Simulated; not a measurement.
**CuS: one candidate structure**

Aim: relax CuS from this start, structure listed in a database for this formula (Cmcm, No. 63), and see where it ends.

Method: DFT PBE, scalar-relativistic, plane waves, PAW.

## (1) The structure to begin with

It takes space group Cmcm (No. 63, orthorhombic). Conventional cell: a = 3.754 Å, b = 6.551 Å, c = 16.293 Å, α = 90.00°, β = 90.00°, γ = 90.00°. Around Cu (site symmetry m) lie 4 S at 2.28 to 2.35 Å. Around Cu (site symmetry m2m) lie 3 S at 2.17 to 2.18 Å. S (site symmetry m) is surrounded by 1 S at 2.09 Å and 3 Cu at 2.28 to 2.29 Å. S (site symmetry m2m) is surrounded by 5 Cu at 2.17 to 2.35 Å.

Coordinates:

```cif
data_structure
_symmetry_space_group_name_H-M 'Cmcm'
_symmetry_Int_Tables_number 63
_cell_length_a 3.7541
_cell_length_b 6.5511
_cell_length_c 16.2929
_cell_angle_alpha 90.000
_cell_angle_beta 90.000
_cell_angle_gamma 90.000
_cell_volume 400.70
loop_
_atom_site_label
_atom_site_type_symbol
_atom_site_symmetry_multiplicity
_atom_site_Wyckoff_symbol
_atom_site_fract_x
_atom_site_fract_y
_atom_site_fract_z
_atom_site_occupancy
Cu1 Cu 8 f 0.00000 0.33797 0.60662 1
Cu2 Cu 4 c 0.00000 0.36397 0.25000 1
S1 S 8 f 0.00000 0.00415 0.56423 1
S2 S 4 c 0.00000 0.30478 0.75000 1
```

## (2) Quick check of gap, pressure and forces

input.yaml reads:

```yaml
crystal:
  lattice:
    - [1.87706396, -3.27556308, 0.0]
    - [1.87706396, 3.27556308, 0.0]
    - [0.0, 0.0, 16.29290774]
  atoms:
    - { symbol: Cu, position: [0.66203024, 0.33796976, 0.10661858], spin: 1.0 }
    - { symbol: Cu, position: [0.33796976, 0.66203024, 0.60661858], spin: 1.0 }
    - { symbol: Cu, position: [0.66203024, 0.33796976, 0.39338142], spin: 1.0 }
    - { symbol: Cu, position: [0.63602702, 0.36397298, 0.75], spin: 1.0 }
    - { symbol: Cu, position: [0.33796976, 0.66203024, 0.89338142], spin: 1.0 }
    - { symbol: Cu, position: [0.36397298, 0.63602702, 0.25], spin: 1.0 }
    - { symbol: S, position: [0.99584799, 0.00415201, 0.06423351] }
    - { symbol: S, position: [0.69521872, 0.30478128, 0.25] }
    - { symbol: S, position: [0.00415201, 0.99584799, 0.56423351] }
    - { symbol: S, position: [0.30478128, 0.69521872, 0.75] }
    - { symbol: S, position: [0.99584799, 0.00415201, 0.43576649] }
    - { symbol: S, position: [0.00415201, 0.99584799, 0.93576649] }
basis:
  ecutwfc: 420
kpoints:
  mp_grid: { grid: [6, 6, 1] }
hamiltonian:
  xc: pbe
scf:
  occupations: { method: gaussian, width: 0.1 }
  lower_state_search: "off"
output:
  forces: true
  stress: true
  eigenvalues: true
  populations: true
magnetization:
  spin_polarized: true
```

Command:

```console
> dft run input.yaml --threads 4 --pin off --max-ram 8192MiB --backend cpu --events-out ev --progress --plain --runs-dir out
```

Log, shortened:

```text
Warning: RAYON_NUM_THREADS=4 ignored (pool sized by the plan → 4); use --threads N
[...]
Pseudopotentials: kind: paw
Pseudopotential: Cu, paw, valence charge 19, recommended cutoff 420 eV (normal), Cu.paw
Pseudopotential: S, paw, valence charge 6, recommended cutoff 420 eV (normal), S.paw
Functional definition: PBE
[...]
Crystal: 12 atoms, lattice volume = 200.352 Å³
Basis set: ecut = 420 eV, 3915 PW (Γ), exchange–correlation on 54×54×240 points (8 copies of the dense FFT grid, shifted against one another)
Bands: 94, of which v1, the nominal top of the filled ones, is band 75 counted from 1 (74 counted from 0)
Symmetry: 8 space group operations
Space group: Cmcm (ITA 63), of the structure as read, at distance tolerance 5.9e-5 Å
Magnetic group: BNS 63.457 (UNI 555), of the structure as read, at distance tolerance 5.9e-5 Å
k-points: 13 of 36
[...]
Starting moments: Σ|m| = 6 μB on 6 of 12 sites
[...]
SCF iter   1: F=—  HF=-45171.672164 eV  |F-HF|=—  |Δ(HF+E_count)|=         —  Δρ=1.42e-1 (↑1.42e-1 ↓4.25e-2)  dr2=4.91e1  dr2_m=5.36e0  M=1.525 μB ∫|m|=2.322 μB  β_m=0.30  ethr=3.10e-3  ⟨swp⟩=6.0  Hψ=9402  notcnv=0  defer=9
[...]
spin=Collinear: Kerker preconditioning applied to the charge; magnetization (m = ρ↑ − ρ↓) channel mixes plain (no charge-response kernel on spin).
[...]
spin-set hold released at iteration 6 (site moments contracting): the magnetisation degrees of freedom join the quasi-Newton model from the next iteration; the mixer history was flushed
[...]
WARN: the starting moments were not kept: the SCF closed with an absolute magnetisation of 1.6e-5 μB, where they sum to 6 μB in size (6 sites). That is at most 0.1 of that sum. Measured as dr2_m measures the in/out step, that magnetisation stands 3.4e-11 eV from none, at or under the [...]
SCF converged after 18 iterations
Magnetization: 0.0000 μB (75.0000 up, 75.0000 down)
Absolute magnetization: 0.0000 μB (∫|ρ↑−ρ↓|, with the PAW one-centre terms)
Spin contamination: 0.0000 ħ² per cell (⟨S²⟩ above its minimum at these occupations)
[...]
Free energy (F): -45165.753622 eV
[...]
E sigma→0 (E₀):  -45165.741998 eV
Entropy (-TS):   -0.023249 eV (-1.937 meV/atom)
Fermi energy:    9.450140 eV
[...]
--- Forces (eV/Å), atoms counted from 1 ---
  atom   1  Cu     0.00000000     0.00829360     0.09186547
  atom   2  Cu     0.00000000    -0.00829360     0.09186547
  atom   3  Cu     0.00000000     0.00829360    -0.09186547
  atom   4  Cu     0.00000000    -0.00691759     0.00000000
  atom   5  Cu     0.00000000    -0.00829360    -0.09186547
  atom   6  Cu     0.00000000     0.00691759     0.00000000
  atom   7  S     -0.00000000    -0.00058091     0.16753957
  atom   8  S      0.00000000    -0.03239564     0.00000000
[...]
--- Stress (GPa, compression-positive) ---
        2.807895       0.000000       0.000000
        0.000000       2.854389       0.000000
        0.000000       0.000000       2.611585
  P = ⅓ Tr σ = 2.7580 GPa (27.580 kbar)
--- Band table (eV; the first three rows and the last of 26) ---
[...]
--- Löwdin populations: 12 sites ---
  site symbol       q [e]    m [muB]
     0     Cu     18.3532     0.0000
     1     Cu     18.3532     0.0000
     2     Cu     18.3532     0.0000
     3     Cu     18.3786     0.0000
     4     Cu     18.3532     0.0000
     5     Cu     18.3786     0.0000
     6      S      6.2932     0.0000
     7      S      6.7110     0.0000
     8      S      6.2932     0.0000
     9      S      6.7110     0.0000
    10      S      6.2932     0.0000
    11      S      6.2932     0.0000
  spilling = 0.008233 (of n_electrons = 150.000000)
```

It took 18 s on 4 threads of Intel Xeon at 2.70GHz, shared host; peak memory 0.94 GiB.

Per atom:

```
atom  Löwdin electrons
 Cu1             18.35
 Cu2             18.35
 Cu3             18.35
 Cu4             18.38
 Cu5             18.35
 Cu6             18.38
  S7              6.29
  S8              6.71
  S9              6.29
 S10              6.71
 S11              6.29
 S12              6.29
```

The Löwdin counts miss 1.24 of the 150 electrons, which the atomic orbitals do not span, so they are no charges.

The probe gives pressure 2.8 GPa, largest force 0.17 eV/Å, gap on this mesh none (metal). By this gap the next run takes a mesh of 12×12×4.

## (3) Relaxing cell and atoms

input.yaml reads:

```yaml
crystal:
  lattice:
    - [1.87706396, -3.27556308, 0.0]
    - [1.87706396, 3.27556308, 0.0]
    - [0.0, 0.0, 16.29290774]
  atoms:
    - { symbol: Cu, position: [0.66203024, 0.33796976, 0.10661858] }
    - { symbol: Cu, position: [0.33796976, 0.66203024, 0.60661858] }
    - { symbol: Cu, position: [0.66203024, 0.33796976, 0.39338142] }
    - { symbol: Cu, position: [0.63602702, 0.36397298, 0.75] }
    - { symbol: Cu, position: [0.33796976, 0.66203024, 0.89338142] }
    - { symbol: Cu, position: [0.36397298, 0.63602702, 0.25] }
    - { symbol: S, position: [0.99584799, 0.00415201, 0.06423351] }
    - { symbol: S, position: [0.69521872, 0.30478128, 0.25] }
    - { symbol: S, position: [0.00415201, 0.99584799, 0.56423351] }
    - { symbol: S, position: [0.30478128, 0.69521872, 0.75] }
    - { symbol: S, position: [0.99584799, 0.00415201, 0.43576649] }
    - { symbol: S, position: [0.00415201, 0.99584799, 0.93576649] }
basis:
  ecutwfc: 420
kpoints:
  mp_grid: { grid: [12, 12, 4] }
hamiltonian:
  xc: pbe
scf:
  occupations: { method: gaussian, width: 0.1 }
output:
  forces: true
  stress: true
  eigenvalues: true
relax:
  adjacent_minimum: "off"
  f_tol: 0.01
  max_steps: 80
  cell: { stress_tol: 0.05 }
```

Command:

```console
> dft run input.yaml --threads 4 --pin off --max-ram 8192MiB --backend cpu --events-out ev --progress --plain --runs-dir out
```

Log:

```text
Warning: RAYON_NUM_THREADS=4 ignored (pool sized by the plan → 4); use --threads N
Engine: dft, x86_64-unknown-linux-gnu
[... 4 set-up lines as earlier in the session ...]
  parameter kappa = 0.804
  parameter beta = 0.06672455060314922
  exchange = pbe_x(kappa = kappa, mu = beta*pi^2/3)
  correlation = pbe_c(beta = beta)
Crystal: 12 atoms, lattice volume = 200.352 Å³
Basis set: ecut = 420 eV, 3915 PW (Γ), exchange–correlation on 54×54×240 points (8 copies of the dense FFT grid, shifted against one another)
Bands: 90, of which v1, the nominal top of the filled ones, is band 75 counted from 1 (74 counted from 0)
[... 2 set-up lines as earlier in the session ...]
k-points: 129 of 576
Non-local potential: Cu, projectors of the file, l = 0: 3, l = 1: 2, l = 2: 3, l = 3: 1
Non-local potential: S, projectors of the file, l = 0: 2, l = 1: 2, l = 2: 2
PAW form: soft (Blöchl's): semilocal exchange-correlation on the pseudo side does not see the compensation charge
PAW one-centre angular grid: Cu, 590 points (default); XC on 64 Gauss nodes
PAW one-centre angular grid: S, 110 points (default); XC on 64 Gauss nodes
Initial density: superposition of atomic densities (neutral atoms: chi_scale 0, normalization atom), corrected by the library's trained network
Initial wavefunctions: pseudopotential atomic-orbital guess
Functional: x = pbe(κ = 0.804, μ = 0.2195149727645171), c = pbe(β = 0.06672455060314922)
SCF iter   1: F=—  HF=-45165.812710 eV  |F-HF|=—  |Δ(HF+E_count)|=         —  Δρ=8.63e-3  dr2=2.88e-1  ethr=1.77e-3  ⟨swp⟩=5.1  Hψ=42899  notcnv=0  defer=515
preconditioner: auto → LDOS  [metal: Δε(μ)=0.016 eV  Ē_g=8.804 eV  σ=0.100 eV  W_gap=0.09  n_scr=66 (ndim 8)  ℏωp=26.5 eV  f_vac=0.039  D(μ)=3.85/eV (n_scr^D=8)  β→1.0]
SCF iter   2: F=—  HF=-45165.785511 eV  |F-HF|=—  |Δ(HF+E_count)|=   2.72e-2  Δρ=2.31e-3  dr2=9.73e-3  ethr=1.92e-4  ⟨swp⟩=1.6  Hψ=13617  notcnv=0  defer=681
SCF iter   3: F=—  HF=-45165.789203 eV  |F-HF|=—  |Δ(HF+E_count)|=   3.69e-3  Δρ=3.34e-3  dr2=2.00e-2  ethr=6.49e-6  ⟨swp⟩=2.0  Hψ=20056  notcnv=0  defer=681
SCF iter   4: F=—  HF=-45165.785420 eV  |F-HF|=—  |Δ(HF+E_count)|=   3.78e-3  Δρ=7.36e-4  dr2=6.42e-4  ethr=6.49e-6  ⟨swp⟩=2.0  Hψ=16464  notcnv=0  defer=681
SCF iter   5: F=—  HF=-45165.785296 eV  |F-HF|=—  |Δ(HF+E_count)|=   1.24e-4  Δρ=3.05e-4  dr2=1.33e-4  ethr=4.28e-7  ⟨swp⟩=2.1  Hψ=17791  notcnv=0  defer=681
SCF iter   6: F=—  HF=-45165.785290 eV  |F-HF|=—  |Δ(HF+E_count)|=   5.41e-6  Δρ=6.02e-5  dr2=6.20e-6  ethr=8.86e-8  ⟨swp⟩=2.0  Hψ=14493  notcnv=0  defer=681
SCF iter   7: F=—  HF=-45165.785465 eV  |F-HF|=—  |Δ(HF+E_count)|=   1.75e-4  Δρ=1.81e-5  dr2=4.09e-7  ethr=4.13e-9  ⟨swp⟩=2.0  Hψ=16835  notcnv=0  defer=641
SCF iter   8: F=-45165.785465 eV  HF=-45165.785465 eV  |F-HF|=6.09e-8  |Δ(HF+E_count)|=   3.71e-8  Δρ=6.39e-6  dr2=6.28e-8  ethr=6.67e-11  ⟨swp⟩=10.1  Hψ=53622  notcnv=0
SCF 1 converged in 8 iterations: F = -45165.785465 eV  dr2 = 6.28e-8
relax step   1: F+E_penalty+E_count = -45165.78546542 eV  Δ(F+E_penalty+E_count) = +0.000e0 eV  max|allowed force component| = 1.899e-1 eV/Å  Δτ_max = 0.0000 Å  P = +2.795 GPa  Ω = 200.352 Å³  (8 SCF iters, dr2 threshold 1.00e-7 eV, accepted)
[... from here on, the SCF cycles and remarks between the steps are left out ...]
relax step   2: F+E_penalty+E_count = -45165.82828811 eV  Δ(F+E_penalty+E_count) = -4.282e-2 eV  max|allowed force component| = 4.550e-2 eV/Å  Δτ_max = 0.0089 Å  P = +1.257 GPa  Ω = 203.719 Å³  energy of the carried Pulay correction = -1.133e-3 eV  (6 SCF iters, dr2 threshold 1.20e-6 eV, accepted)
relax step   3: F+E_penalty+E_count = -45165.83942580 eV  Δ(F+E_penalty+E_count) = -1.114e-2 eV  max|allowed force component| = 1.120e-2 eV/Å  Δτ_max = 0.0087 Å  P = +0.062 GPa  Ω = 206.515 Å³  energy of the carried Pulay correction = -2.060e-3 eV  (6 SCF iters, dr2 threshold 1.20e-6 eV, accepted)
relax step   4: F+E_penalty+E_count = -45165.83953395 eV  Δ(F+E_penalty+E_count) = -1.081e-4 eV  max|allowed force component| = 8.270e-3 eV/Å  Δτ_max = 0.0040 Å  P = -0.007 GPa  Ω = 206.681 Å³  energy of the carried Pulay correction = -2.114e-3 eV  (7 SCF iters, dr2 threshold 1.08e-8 eV, accepted)
relax step   5: F+E_penalty+E_count = -45165.83998399 eV  Δ(F+E_penalty+E_count) = -4.500e-4 eV  max|allowed force component| = 1.020e-2 eV/Å  Δτ_max = 0.0227 Å  P = -0.093 GPa  Ω = 206.821 Å³  energy of the carried Pulay correction = -2.160e-3 eV  (9 SCF iters, accepted)
relax step   6: F+E_penalty+E_count = -45165.84074053 eV  Δ(F+E_penalty+E_count) = -7.565e-4 eV  max|allowed force component| = 3.025e-2 eV/Å  Δτ_max = 0.0888 Å  P = -0.219 GPa  Ω = 206.810 Å³  energy of the carried Pulay correction = -2.157e-3 eV  (9 SCF iters, dr2 threshold 2.83e-8 eV, accepted)
relax step   7: F+E_penalty+E_count = -45165.84134244 eV  Δ(F+E_penalty+E_count) = -6.019e-4 eV  max|allowed force component| = 1.007e-2 eV/Å  Δτ_max = 0.0156 Å  P = +0.067 GPa  Ω = 205.950 Å³  energy of the carried Pulay correction = -1.873e-3 eV  (7 SCF iters, dr2 threshold 2.01e-7 eV, accepted)
relax step   8: F+E_penalty+E_count = -45165.84165899 eV  Δ(F+E_penalty+E_count) = -3.165e-4 eV  max|allowed force component| = 8.597e-4 eV/Å  Δτ_max = 0.0049 Å  P = -0.000 GPa  Ω = 206.194 Å³  energy of the carried Pulay correction = -1.954e-3 eV  (6 SCF iters, dr2 threshold 1.40e-7 eV, accepted)
relax step   9: F+E_penalty+E_count = -45165.84346620 eV  Δ(F+E_penalty+E_count) = -1.807e-3 eV  max|allowed force component| = 9.508e-4 eV/Å  Δτ_max = 0.0000 Å  P = -0.007 GPa  Ω = 206.194 Å³  stress off target by 1.28e-2 GPa  SCF on the basis re-selected at this cell (its energy is not comparable with the rows above)  (8 SCF iters)
basis re-selected at this cell: Δ(F+E_penalty+E_count) = -1.807e-3 eV, ΔP = -0.007 GPa vs the last step (what re-selecting the basis moved, of the pressure what is left beyond the Pulay correction that the steps carried, after the strain that the cell walked since its last selection, with what the two solves' SCF thresholds leave and, on support functions, any second-order correction that the steps lacked; it is no measure of the basis error at this ecutwfc). This SCF's stress stands 1.28e-2 GPa from its target on what of the cell is left free (relax.cell.stress_tol is 5.00e-2 GPa) and its largest allowed force component is 9.51e-4 eV/Å (relax.f_tol is 1.00e-2 eV/Å): within both
SCF converged after 8 iterations
Free energy (F): -45165.843466 eV
Harris-Foulkes:  -45165.843466 eV  (|F-HF|=2.91e-11)
Internal energy: -45165.824121 eV  (E = F + TS)
E sigma→0 (E₀):  -45165.833794 eV
Entropy (-TS):   -0.019345 eV (-1.612 meV/atom)
Fermi energy:    9.031944 eV
--- Per-component energies (eV) ---
  E_band       = -2921.544830
  E_kinetic    = 2438.573959
  E_local      = -33798.198889  (includes V_loc(G=0)·N_el)
  E_nonlocal   = 2536.881238
  E_hartree    = 14945.784537
  E_xc         = -1114.170054
  E_vxc        = -1210.519378  (∫ρ·V_xc dr)
  E_paw        = -13600.548248  (= ΣΔE_a)
  E_vpaw       = -2779.850918  (= ΣTr[D̂ρ^β])
  E_aug_tail   = 0.001767  (compensation charges beyond the density's cutoff)
  E_ewald      = -16574.148431
  E_smearing   = -0.019345  (= −TS)
  E_closure    = -0.000000  (closes the sum)
  Σ components = -45165.843466   (vs F -45165.843466, Δ=0.00e0)
--- Forces (eV/Å), atoms counted from 1 ---
  atom   1  Cu     0.00000000     0.00046023     0.00025372
  atom   2  Cu     0.00000000    -0.00046023     0.00025372
  atom   3  Cu     0.00000000     0.00046023    -0.00025372
  atom   4  Cu     0.00000000    -0.00077395     0.00000000
  atom   5  Cu     0.00000000    -0.00046023    -0.00025372
  atom   6  Cu     0.00000000     0.00077395     0.00000000
  atom   7  S      0.00000000    -0.00055719    -0.00095076
  atom   8  S      0.00000000     0.00011377     0.00000000
  atom   9  S      0.00000000     0.00055719    -0.00095076
  atom  10  S      0.00000000    -0.00011377     0.00000000
  atom  11  S      0.00000000    -0.00055719     0.00095076
  atom  12  S      0.00000000     0.00055719     0.00095076
  max |Σ_I F_I| component: 4.51e-17 eV/Å
--- Stress (GPa, compression-positive) ---
       -0.003462       0.000000       0.000000
        0.000000      -0.005986       0.000000
        0.000000       0.000000      -0.012752
  P = ⅓ Tr σ = -0.0074 GPa (-0.074 kbar)
--- Band table (eV; the first three rows and the last of 129) ---
  k-point 0: bands = ["-103.1569", "-103.1569", "-103.1028", "-103.1028", "-103.1027", "-103.1027", "-60.6306", "-60.6306", "-60.5930", "-60.5930", "-60.5134", "-60.5134", "-60.5134", "-60.5133", "-60.5035", "-60.5035", "-60.5035", "-60.5035", "-60.4558", "-60.4558", "-60.4557", "-60.4557", "-60.4069", "-60.4069", "-6.6155", "-6.5905", "-4.9715", "-4.8397", "-3.4535", "-3.2777", "2.1873", "2.6758", "3.9606", "4.2283", "4.2496", "4.2733", "4.3131", "4.4043", "4.4269", "4.4429", "4.4614", "4.4657", "5.2220", "5.2431", "5.2459", "5.2492", "6.4770", "6.5003", "6.6126", "6.6317", "6.6954", "6.6955", "6.7054", "6.7280", "6.7554", "6.7899", "6.8022", "6.8137", "6.8162", "6.9174", "6.9233", "6.9610", "7.3838", "8.1916", "8.3178", "8.3576", "8.3748", "8.3796", "9.3660", "9.4873", "9.5625", "9.7277", "9.7470", "9.7741", "9.8758", "9.9679", "9.9970", "11.0974", "11.1541", "11.4435", "11.8437", "12.5270", "13.1277", "13.7504", "14.4846", "14.8270", "15.1193", "15.2881", "15.4010", "15.4435"]
[... 3 lines left out ...]
--- Relaxed structure (8 steps of the walk, 8 accepted, 1 SCFs on fresh bases) ---
  F+E_penalty+E_count = -45165.84346620 eV   max|allowed force component| = 9.508e-4 eV/Å   (the final SCF, on the basis selected at the relaxed cell)
  cell:  # Å, volume = 206.1942 Å³
    - [1.8922382047069084, -3.3134348827160975, 0.0]
    - [1.8922382047069084, 3.3134348827160975, 0.0]
    - [0.0, 0.0, 16.443422696420676]
  atoms:
    - { symbol: Cu, position: [0.6607431812927795, 0.3392568187072204, 0.10777554901501472] }
    - { symbol: Cu, position: [0.3392568187072204, 0.6607431812927795, 0.607775549015015] }
    - { symbol: Cu, position: [0.6607431812927795, 0.3392568187072204, 0.3922244509849853] }
    - { symbol: Cu, position: [0.6146101063658292, 0.38538989363417075, 0.75] }
    - { symbol: Cu, position: [0.3392568187072204, 0.6607431812927795, 0.8922244509849854] }
    - { symbol: Cu, position: [0.38538989363417075, 0.6146101063658292, 0.25] }
    - { symbol: S, position: [0.9948031596850052, 0.005196840314994788, 0.06450621858780599] }
    - { symbol: S, position: [0.7158101614683955, 0.2841898385316045, 0.25] }
    - { symbol: S, position: [0.005196840314994788, 0.9948031596850052, 0.5645062185878059] }
    - { symbol: S, position: [0.2841898385316045, 0.7158101614683955, 0.75] }
    - { symbol: S, position: [0.9948031596850052, 0.005196840314994788, 0.43549378141219414] }
    - { symbol: S, position: [0.005196840314994788, 0.9948031596850052, 0.9354937814121943] }
```

Wall time 6.2 min (4 threads of Intel Xeon at 2.70GHz, shared host); peak memory 1.9 GiB.

Step by step:

| step | energy from step 1 (eV/cell) | largest force component (eV/Å) | pressure (GPa) | volume (Å³) |
| --- | --- | --- | --- | --- |
| 1 | 0.0000 | 0.1899 | 2.79 | 200.35 |
| 2 | -0.0428 | 0.0455 | 1.26 | 203.72 |
| 3 | -0.0540 | 0.0112 | 0.06 | 206.52 |
| 4 | -0.0541 | 0.0083 | -0.01 | 206.68 |
| 5 | -0.0545 | 0.0102 | -0.09 | 206.82 |
| 6 | -0.0553 | 0.0302 | -0.22 | 206.81 |
| 7 | -0.0559 | 0.0101 | 0.07 | 205.95 |
| 8 | -0.0562 | 0.0009 | 0.00 | 206.19 |
| 9 | -0.0580 | 0.0010 | -0.01 | 206.19 |

Step 1 is the start. Step 9 repeats the geometry before it on a plane-wave basis chosen anew for that cell, so its energy need not be comparable with the rows above.

Lengths and angles in the start's conventional setting:

|  | before | after | change |
| --- | --- | --- | --- |
| a (Å) | 3.754 | 3.784 | +0.8 % |
| b (Å) | 6.551 | 6.627 | +1.2 % |
| c (Å) | 16.293 | 16.443 | +0.9 % |
| volume (Å³/atom) | 16.70 | 17.18 | +2.9 % |
| shortest distance (Å) | 2.094 | 2.123 | +1.4 % |
| space group (0.01 Å) | Cmcm | Cmcm | same |

The run keeps the 8 symmetry operations of the start, so it could not have lowered the symmetry.

## (4) Results

Formation energies count from the elements, computed with the same settings in runs not shown here.

| quantity | value |
| --- | --- |
| cell (conventional) | a = 3.784 Å, b = 6.627 Å, c = 16.443 Å, α = 90.00°, β = 90.00°, γ = 90.00° |
| space group | Cmcm (No. 63) |
| volume | 17.18 Å³/atom |
| gap on the mesh | none (metal) |
| formation energy from the elements | -0.202 eV/atom |

**Reading.** The space group stayed Cmcm, and from the first guess the volume went from 16.70 to 17.18 Å³/atom. With -0.20 eV/atom it lies under the elements, which doesn't yet make it stable against other compounds of them.
